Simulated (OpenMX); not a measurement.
## Fe in OpenMX: convergence with VNA

Crystal: Fe.

```
Fe
1.0
     0.00745    1.98299    1.96125
     1.47649    0.03483    1.93252
     1.51892    1.98666    0.00206
Fe
1
Cartesian
  0.0432 0.0413 -0.0110
```

The cell isn't the ideal one: cell strained at random at fixed volume.

| Quantity | Value |
| --- | --- |
| Program | OpenMX 3.8.5 |
| Task | convergence study |
| Functional | LDA |
| Potentials or basis | OpenMX 2013 LDA set, Fe6.0H-s2p2d1, grid cutoff 500 Ry |
| k mesh | 9 × 9 × 9 |
| Occupations | fermi-dirac, width 0.05 eV |
| Spin | collinear spin, ferromagnetic start |
| Starting moments | [3.0] μB |

These are the settings of the first run; the series varies VNA, with any setting tied to it.

Hardware: 1 thread of Arm Neoverse V2 (shared host).

```tsv
VNA	energy less the tightest run, at zero smearing (meV/atom)	pressure (GPa)	largest site moment (μB)	SCF cycles	CPU time (s)	peak memory (GiB)
1 3	213.69	-5.49	2.14	29	33	0.29
2 4	72.43	-10.48	2.12	29	32	0.29
3 6	1.86	-13.02	2.12	29	33	0.3
4 8	-16.85	-14.26	2.12	29	34	0.32
5 10	-11.22	-13.94	2.12	28	34	0.32
6 12	0.39	-12.88	2.13	29	36	0.37
6 16	0.00	-12.87	2.13	29	37	0.35
```

Against the tightest run, the energy stays within 1 meV/atom from 6 12 on; the pressure stays within 0.1 GPa from 6 12 on; the largest site moment stays within 0.02 μB from 1 3 on. The tightest run that finished is the yardstick and may itself not be fully converged.

Caveat, for the tightest run too: the transition metal has a single d function, too few for pressures, volumes and moments; the basis of atomic orbitals isn't converged, which shifts pressures, moduli and gaps.
